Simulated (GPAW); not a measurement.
Input of a GPAW 26.7.0 run:

run.py

```python
from ase.calculators.mixing import SumCalculator
from ase.filters import FrechetCellFilter
from ase.io import read, write
from ase.optimize import BFGS
from dftd4.ase import DFTD4
from gpaw import GPAW, PW

atoms = read('POSCAR')

calc = GPAW(mode=PW(600),
            xc='RPBE',
            kpts={'size': (8, 8, 8), 'gamma': True},
            occupations={'name': 'fermi-dirac', 'width': 0.05},
            nbands=18,
            convergence={'density': 1e-05, 'forces': 0.0001},
            maxiter=150,
            txt='gpaw.txt')
atoms.calc = SumCalculator([calc, DFTD4(method='rpbe')])
opt = BFGS(FrechetCellFilter(atoms), trajectory='relax.traj', logfile='-')
done = opt.run(fmax=0.05, steps=60)
calc.write('gs.gpw')
write('result.traj', atoms)
print('Converged:', done)
print('Cell:', atoms.cell.cellpar().round(4))
print('Volume:', round(atoms.get_volume(), 4))
print(atoms.get_scaled_positions().round(5))
```

The input POSCAR:

```
CdS
1.0
    0.0000000000      2.9165000000      2.9165000000
    2.9165000000      0.0000000000      2.9165000000
    2.9165000000      2.9165000000      0.0000000000
Cd S
1 1
Direct
    0.0000000000      0.0000000000      0.0000000000
    0.7500000000      0.7500000000      0.7500000000
```

Potentials or basis: the program's PAW data sets (release 1.2.1) made for this functional, pw.

Launch:

```console
$ OMP_NUM_THREADS=1 python run.py
```

Q: What does it give for the band gap on the k mesh?

A: 1.31 eV, direct.

Q: Predict the relaxed cell.

A: a = 4.126 Å, b = 4.126 Å, c = 4.126 Å, α = 60.00°, β = 60.00°, γ = 60.00°.

Final structure:
```yaml
crystal:
  lattice:
    - [0.00000, 2.91770, 2.91770]
    - [2.91770, 0.00000, 2.91770]
    - [2.91770, 2.91770, 0.00000]
  atoms:
    - { symbol: Cd, position: [0.00000, 0.00000, 0.00000] }
    - { symbol: S, position: [0.75000, 0.75000, 0.75000] }
```

Caveat: the real-space grid changes only in steps as the cell moves. Expect the measured gap to be larger: semilocal functionals such as RPBE lack the derivative discontinuity.

Time and hardware: the RPBE+D4 cell relaxation behind this (2 atoms in its input) took 61 s on one thread of Arm Neoverse V1. The host was shared with other jobs, which can slow a run.
